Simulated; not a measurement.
**Ni: the effect of fixed moment**

Crystal: Ni.

```xyz
1
Lattice="-1.3837 1.3837 1.3837 1.3837 -1.3837 1.3837 1.3837 1.3837 -1.3837" Properties=species:S:1:pos:R:3 pbc="T T T"
Ni    0.0000    0.0000    0.0000
```

This isn't the form of Ni at room conditions, which is fcc.

Alike in all runs:

```yaml
Program: an electronic-structure code
Task: single point
Functional: PBEsol
Potentials_or_basis: built-in PAW
Cutoff: "420 eV (not typed: the program's choice for these potentials)"
k_mesh: 11 × 11 × 11
Occupations: fermi-dirac, width 0.05 eV
```

| fixed moment | spin | starting moments | energy over the lowest run (meV/atom) | pressure (GPa) |
| --- | --- | --- | --- | --- |
| 0 | collinear spin, program default start | - | 19.4 | -4.4 |
| 0.2 | collinear spin, ferromagnetic start | [0.2] μB | 14.4 | -4.2 |
| 0.5 | collinear spin, ferromagnetic start | [0.5] μB | 0.0 | -3.1 |
| 0.8 | collinear spin, ferromagnetic start | [0.8] μB | 44.4 | -0.4 |
| 1 | collinear spin, ferromagnetic start | [1.0] μB | 125.6 | 2.1 |
| 1.2 | collinear spin, ferromagnetic start | [1.2] μB | ? | ? |
| 1.5 | collinear spin, ferromagnetic start | [1.5] μB | 634.1 | 11.6 |
| 2 | collinear spin, ferromagnetic start | [2.0] μB | 1795.1 | 28.2 |

**Question.** What does the run with fixed moment 1.2 give?

**Answer.** Energy over the lowest run 282.1 meV/atom; pressure 5.4 GPa.

Worked out: A parabola through the other rows of the energy over the lowest run, of slope 1130 meV/atom per unit of fixed moment there, gives 338.7 meV/atom, against the run's 282.1. A parabola through the other rows of the pressure, of slope 19.8 GPa per unit of fixed moment there, gives 5.6 GPa, against the run's 5.4.

Caveats: the total moment is fixed, so each spin has its own Fermi level; the PAW data sets come from PBE, with cores solved anew for the run's functional, which leaves a small shift of forces and pressure; the thresholds are loose for stress; the pressure on the cell as given is tens of GPa (some runs).

Cost: 8 timed runs behind this (PBEsol single point) needed 0.64 to 1.2 s of wall time each (median 0.98 s), on 2 threads of Arm Neoverse V1. Launch command: `dft run input.yaml --threads 2 --pin off --max-ram 5632MiB --backend cpu --events-out ev --progress --plain --runs-dir out`. The hosts were shared, so the times are rough. The program was a development build.
